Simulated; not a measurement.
**NbRh, one cell by several methods**

```
CELL_PARAMETERS angstrom
4.51000 0.00000 0.00000
0.00000 2.81300 0.00000
0.00000 0.00000 4.80800
ATOMIC_POSITIONS crystal
Nb 0.25000 0.00000 0.18200
Nb 0.75000 0.00000 0.81800
Rh 0.25000 0.50000 0.67200
Rh 0.75000 0.50000 0.32800
```

Atoms are numbered in the order listed.

The geometry is COD entry 1522782, unchecked; take it as a test cell.

Levels of theory: DFT, PBE, PAW with the program's default frozen-core files, scalar-relativistic; DFT, PBE, all-electron PAW with datasets made for the crystal, scalar-relativistic; DFT, PBE, all-electron LAPW, scalar-relativistic.

For PAW: a Γ-centred 8×13×8 k mesh, Fermi–Dirac smearing of 0.03 eV, cutoff 420 eV, no spin polarisation. The crystal-made all-electron datasets (AE datasets) take a cutoff of 280 eV at this cell. LAPW targets a basis error of 1 meV/atom. The runs share mesh, smearing and spin set-up. Plane-wave (PAW) pressures include the program's estimate of the Pulay term.

Stress and pressure are positive in compression.

Levels count from the Fermi level.

```json
{"quantity": "pressure (GPa)", "PAW": "10.04", "AE datasets": "10.05", "LAPW": "10.05"}
{"quantity": "stress xx (GPa)", "PAW": "9.46", "AE datasets": "9.48", "LAPW": "9.47"}
{"quantity": "stress yy (GPa)", "PAW": "6.85", "AE datasets": "6.87", "LAPW": "6.86"}
{"quantity": "stress zz (GPa)", "PAW": "13.81", "AE datasets": "13.81", "LAPW": "13.81"}
{"quantity": "force on Nb1, z (eV/Å)", "PAW": "0.374", "AE datasets": "0.374", "LAPW": "0.374"}
{"quantity": "force on Rh3, z (eV/Å)", "PAW": "0.731", "AE datasets": "0.731", "LAPW": "0.731"}
{"quantity": "highest filled level at Y (eV)", "PAW": "-0.223", "AE datasets": "-0.223", "LAPW": "-0.223"}
{"quantity": "lowest empty level at Y (eV)", "PAW": "0.734", "AE datasets": "0.734", "LAPW": "0.734"}
{"quantity": "highest filled level at U (eV)", "PAW": "-0.883", "AE datasets": "-0.884", "LAPW": "-0.884"}
{"quantity": "lowest empty level at U (eV)", "PAW": "1.767", "AE datasets": "1.767", "LAPW": "1.767"}
{"quantity": "highest filled level at T (eV)", "PAW": "-0.166", "AE datasets": "-0.165", "LAPW": "-0.165"}
{"quantity": "lowest empty level at T (eV)", "PAW": "0.065", "AE datasets": "0.066", "LAPW": "0.066"}
```

PAW's pressure differs from the LAPW value by about 0.01 GPa or less. Datasets made for the crystal and LAPW share parts of one code, so their agreement isn't an independent check.

Cost: 3 timed runs behind this (inputs of 4 atoms) took 38 s to 3.4 min of wall time each, on one thread (processor not recorded). The program was a development build.
